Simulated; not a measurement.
# Li2CaGeO4, a database entry at a rescaled volume

```
O Ca Ge Li
1.0
    -2.59396    2.59396    3.32760
     2.59396   -2.59396    3.32760
     2.59396    2.59396   -3.32760
O Ca Ge Li
4 1 1 2
Direct
  0.34800 0.34800 0.39800
  0.65200 0.05000 0.00000
  0.95000 0.95000 0.60200
  0.05000 0.65200 0.00000
  0.50000 0.50000 0.00000
  0.00000 0.00000 0.00000
  0.75000 0.25000 0.50000
  0.25000 0.75000 0.50000
```

Level: PBE, no spin polarisation; 420 eV; 7×7×7 Γ-centred mesh; fermi-dirac occupations (width 0.1 eV); the program, fixed geometry.

(1) What is the formation energy?

(2) Is the cell too large or too small?

(3) Which atom feels the largest force, and which way?

(4) What is the character of the valence top and the conduction bottom?

(5) Is there a gap, and of what kind?

(6) Give the Bader charges.

(7) What do density and ELF say about some of the short contacts?

Origin: a database entry at a rescaled volume.

Answers

(1) -2.24 eV an atom against the elements' usual phases (free molecules for gases, crystals otherwise, with no correction for O₂ or N₂), so it is bound against them; other compounds may still compete. Relaxing would lower it.

(2) The pressure is 1.6 GPa (compression positive), so with the atoms held at these fractions the cell would first expand.

(3) The largest is on O1 (and as large on other atoms): 0.63 eV/Å, components (0.40, 0.40, 0.28). It makes 172° with the line to a nearest neighbour, Ge6 at 1.76 Å, pointing away from it.

(4) Within 0.7 eV of the edges, the states project mainly on O p (97 %) below the gap and on Li s (28 %), O s (26 %) and O p (17 %) above it.

(5) The gap is 4.25 eV, indirect (the least direct gap found is 4.40 eV). A semilocal functional usually gives too small a gap.

(6) Bader charges in e: Li +0.88, Ca +1.57, Ge +2.30, O -1.41. In the mean Ge gives up most and O takes most.

(7) O–Ge at 1.76 Å: least valence density 1.05 e/Å³ and ELF 0.47 there. O–Li at 1.99 Å: least valence density 0.18 e/Å³ and ELF 0.04 there, a closed-shell (ionic or weak) contact. Ca–O at 2.42 Å: least valence density 0.23 e/Å³ and ELF 0.08 there, a closed-shell (ionic or weak) contact. Both are smooth PAW fields, read partly inside the augmentation spheres.

The run behind this (8 atoms in its input) took 57 s (wall time) on one thread (processor not recorded). The program was a development build.
